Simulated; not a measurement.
CaNi3:

```
Ni Ca
1.0
     2.48857    1.43678    7.99706
    -2.48857    1.43678    7.99706
     0.00000   -2.87355    7.99706
Ni Ca
9 3
Direct
  0.50000 0.50000 0.50000
  0.33253 0.33253 0.33253
  0.66747 0.66747 0.66747
  0.58020 0.08266 0.58020
  0.58020 0.58020 0.08266
  0.08266 0.58020 0.58020
  0.41980 0.91734 0.41980
  0.41980 0.41980 0.91734
  0.91734 0.41980 0.41980
  0.00000 0.00000 0.00000
  0.14031 0.14031 0.14031
  0.85969 0.85969 0.85969
```

The cell is a database's computed one.

Program: an electronic-structure code. Alike in all runs: potentials or basis built-in PAW; spin collinear, ferromagnetic start; cell as given; k mesh 6 × 6 × 6.

Order these runs on this cell by their pressure, lowest first.
A. level BLYP; cutoff (eV) 420; smearing fermi-dirac 0.05 eV; points for each segment of the path 10
B. level revPBE; cutoff (eV) 420; smearing fermi-dirac 0.05 eV; points for each segment of the path 10
C. level PBE; cutoff (eV) 420; smearing gaussian 0.015 eV
D. level r2SCAN; cutoff (eV) 500; smearing fermi-dirac 0.05 eV; points for each segment of the path 10

D (-1.1 GPa), C (2.6 GPa), B (5.6 GPa), A (7.5 GPa).

Caveats: the PAW data sets come from PBE, with cores solved anew for the run's functional, which leaves a small shift of forces and pressure (some runs); the magnetic or orbital state may not be the lowest (some runs).

Wall times with 12 atoms in the input: PBE single point, 79 s; revPBE band structure, 2.7 min; BLYP band structure, 2.8 min; r2SCAN band structure, 4.2 min. They ran on 4 threads of Intel Xeon at 2.5 GHz (Skylake/Cascade Lake). This isn't a like-for-like benchmark. The hosts were shared, so the times are rough. The program was a development build.
